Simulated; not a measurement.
The system is NbRu3.

```xyz
4
Lattice="3.8851 0.0000 0.0000 0.0000 3.8851 0.0000 0.0000 0.0000 3.8851" Properties=species:S:1:pos:R:3 pbc="T T T"
Ru    1.9426    0.0000    1.9426
Ru    1.9426    1.9426    0.0000
Ru    0.0000    1.9426    1.9426
Nb    0.0000    0.0000    0.0000
```

The cell comes from a database or a generator and needn't be the stable form of this composition.

Program: an electronic-structure code. Alike in all runs: task projected density of states; potentials or basis built-in PAW; no spin polarisation; cell as given; k mesh 4 × 4 × 4; smearing fermi-dirac 0.05 eV; the mesh is coarse, so values aren't converged. Hardware: 2 threads of Arm Neoverse V1, with other jobs on the host.

Order these runs on this cell by their wall time, lowest first.
A. level LDA; cutoff (eV) 420
B. level r2SCAN0; cutoff (eV) 500
C. level r2SCAN; cutoff (eV) 500

A (2.3 s), C (4.9 s), B (41 s).

Caveats: all runs use coarse meshes; the density of states is complete only up to the lowest level of the last band computed.
